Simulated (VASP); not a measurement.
Crystal: SiO2.

```
CELL_PARAMETERS angstrom
5.06052 0.00000 0.00000
-2.53026 4.38254 0.00000
0.00000 0.00000 5.54135
ATOMIC_POSITIONS crystal
Si 0.50000 0.00000 0.00000
Si 0.50000 0.50000 0.66667
Si 0.00000 0.50000 0.33333
O 0.20861 0.79139 0.16667
O 0.20861 0.41721 0.50000
O 0.41721 0.20861 0.83333
O 0.79139 0.20861 0.16667
O 0.79139 0.58279 0.50000
O 0.58279 0.79139 0.83333
```

The cell comes from a database or a generator and needn't be the stable form of this composition.

* Program: VASP 6.6.1
* Task: relaxation of cell and atoms
* Functional: RPBE
* Potentials or basis: VASP PAW PBE potentials, release 64 (Si, O)
* Cutoff: 600 eV
* k mesh: 5 × 5 × 4
* Occupations: fermi-dirac, width 0.05 eV
* Spin: no spin polarisation

At the start: pressure 7.4 GPa; volume 13.66 Å³/atom.

Problem. How do energy, volume and symmetry change on relaxing?

Solution. Over 9 steps the energy falls by 12.7 meV/atom and the volume is 14.22 Å³/atom (+4.1 %); space group P6_422 (No. 181, to 0.05 Å).

The path:
```csv
step,energy change (eV),largest force (eV/Å),pressure (GPa),volume (Å³)
1,0.0000,0.3122,7.42,122.90
2,0.0797,0.4587,-8.13,134.49
3,-0.1134,0.0464,-0.02,127.75
4,-0.1134,0.0397,0.10,127.66
5,-0.1138,0.0260,0.09,127.74
6,-0.1141,0.0060,0.06,127.87
7,-0.1142,0.0030,0.05,127.93
8,-0.1141,0.0047,-0.10,128.04
9,-0.1142,0.0000,-0.02,127.97
```

Final structure:
```yaml
crystal:
  lattice:
    - [5.13011, 0.00000, 0.00000]
    - [-2.56505, 4.44281, 0.00000]
    - [0.00000, 0.00000, 5.61470]
  atoms:
    - { symbol: Si, position: [0.50000, 0.00000, 0.00000] }
    - { symbol: Si, position: [0.50000, 0.50000, 0.66667] }
    - { symbol: Si, position: [0.00000, 0.50000, 0.33333] }
    - { symbol: O, position: [0.20849, 0.79151, 0.16667] }
    - { symbol: O, position: [0.20849, 0.41698, 0.50000] }
    - { symbol: O, position: [0.41698, 0.20849, 0.83333] }
    - { symbol: O, position: [0.79151, 0.20849, 0.16667] }
    - { symbol: O, position: [0.79151, 0.58302, 0.50000] }
    - { symbol: O, position: [0.58302, 0.79151, 0.83333] }
```

Caveat: the PAW data sets were made with another functional, which shifts forces and pressure a little.

Run time: the RPBE cell relaxation behind this (9 atoms in its input) took 3.5 min (wall time) on one MPI rank of Intel Xeon Platinum 8488C (Sapphire Rapids). Command: `mpirun -np 1 vasp_std > vasp.out`. The host was shared with other jobs, which can slow a run.
